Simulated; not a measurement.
Run, ZrS

The input, for the program (plane waves, PAW):

```yaml
crystal:
  lattice:
    - [0.0, 2.63005, 2.63005]
    - [2.63005, 0.0, 2.63005]
    - [2.63005, 2.63005, 0.0]
  atoms:
    - { symbol: Zr, position: [0.0, 0.0, 0.0] }
    - { symbol: S, position: [0.5, 0.5, 0.5] }
  symmetry: { tolerance: 0.0003 }
kpoints:
  mp_grid: { grid: [11, 11, 11], shift: [0, 0, 0] }
  band_path:
    path:
      - [0.0, 0.0, 0.0]
      - [0.5, 0.0, 0.5]
      - [0.625, 0.25, 0.625]
      - [0.375, 0.375, 0.75]
      - [0.0, 0.0, 0.0]
      - [0.5, 0.5, 0.5]
      - [0.5, 0.25, 0.75]
      - [0.5, 0.0, 0.5]
    npoints: 8
magnetization:
  spin_polarized: false
scf:
  occupations: { method: fermi_dirac }
  lower_state_search: "off"
  max_iter: 200
hamiltonian:
  pseudopotentials: { kind: paw }
  xc: pbe
basis:
  ecutwfc: 420
  fft_grid_basis: typed
output:
  forces: true
  stress: true
  eigenvalues: true
  bader: true
  populations: true
  elf: true
  write_potential: true
  volumetric_format: npy
  dos:
    e_range: [-12, 8]
    de: 0.05
    projected: { site_lists: { S: [S], Zr: [Zr] } }
checkpoint:
  read: saved_state
```

The saved state is an earlier solution for the same cell, perhaps on another mesh. 

Excerpt of what it printed:

```
SCF iter   1: F=—  Δρ=8.79e-4  dr2=2.28e-4
SCF iter   2: F=—  Δρ=4.84e-4  dr2=6.20e-5
SCF iter   3: F=—  Δρ=1.05e-4  dr2=4.23e-6
SCF iter   4: F=—  Δρ=2.08e-5  dr2=1.15e-7
SCF iter   5: F=-5088.6958 eV  Δρ=2.36e-6  dr2=8.41e-10
Free energy (F): -5088.6958 eV
Harris-Foulkes:  -5088.6958 eV  (|F-HF|=1.02e-9)
Internal energy: -5088.6441 eV  (E = F + TS)
E sigma→0 (E₀):  -5088.6699 eV
Entropy (-TS):   -0.0517 eV (-25.862 meV/atom)
Fermi energy:    14.5290 eV
--- Stress (GPa, compression-positive) ---
       -2.1568       0.0000       0.0000
        0.0000      -2.1568       0.0000
        0.0000       0.0000      -2.1568
  P = ⅓ Tr σ = -2.1568 GPa (-21.568 kbar)
--- Löwdin populations: 2 sites ---
  site symbol       q [e]
     0     Zr     11.6976
     1      S      6.1595
  spilling = 0.0079 (of n_electrons = 18.0000)
--- Bader charges: 2 sites ---
  site symbol  charge [e]  shift [e]
     0     Zr      1.5900     0.0011
     1      S     -1.5900     0.0011
```

Origin: a database entry at a rescaled volume. Caveats: many states at the Fermi level without spin polarisation, so a magnetic state may lie lower.

Cost: the run behind this (2 atoms in its input) took 9.3 s of wall time on one thread (processor not recorded). The program was a development build.
